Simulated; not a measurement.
The system is SiO2.

```
Si O
1.0
     4.91656    0.00000    0.00000
    -2.45828    4.25786    0.00000
     0.00000    0.00000    5.43163
Si O
3 6
Direct
  0.46880 0.00000 0.66667
  0.53120 0.53120 0.00000
  0.00000 0.46880 0.33333
  0.73144 0.14454 0.45218
  0.85546 0.58690 0.11885
  0.41310 0.26856 0.78551
  0.26856 0.41310 0.21449
  0.58690 0.85546 0.88115
  0.14454 0.73144 0.54782
```

The cell comes from a database or a generator and needn't be the stable form of this composition.

Base run:

| Item | Value |
| --- | --- |
| Program | unnamed code |
| Functional | LDA |
| Potentials or basis | built-in PAW |
| Cutoff | 420 eV |
| Density cutoff | 1680 eV |
| k mesh | 6 × 6 × 6 |
| Occupations | fixed |
| Spin | no spin polarisation |

Its results: band gap on the k mesh 5.71 eV, indirect (least direct gap 6.02 eV); pressure -1.9 GPa; largest force 0.057 eV/Å.

Problem. The run is repeated on the same cell with these changes: functional from LDA to PBEsol; level from lda to pbesol. What comes out?

Solution. Band gap on the k mesh 5.83 eV, indirect (least direct gap 6.14 eV); pressure 2.6 GPa; largest force 0.180 eV/Å.

Caveats: the PAW data sets come from PBE, with cores solved anew for the run's functional, which leaves a small shift of forces and pressure.

Not every run made on this cell is shown here.

Wall-clock times with 9 atoms in the input: LDA band structure, 5 s; PBEsol band structure, 5.1 s. They ran on 2 threads of AMD EPYC 7R13 (Zen 3). Launch command: `dft run input.yaml --threads 2 --pin off --max-ram 18432MiB --backend cpu --events-out ev --progress --plain --runs-dir out`. Each time covers all that its run computed. The hosts were shared with other jobs. The program was a development build.
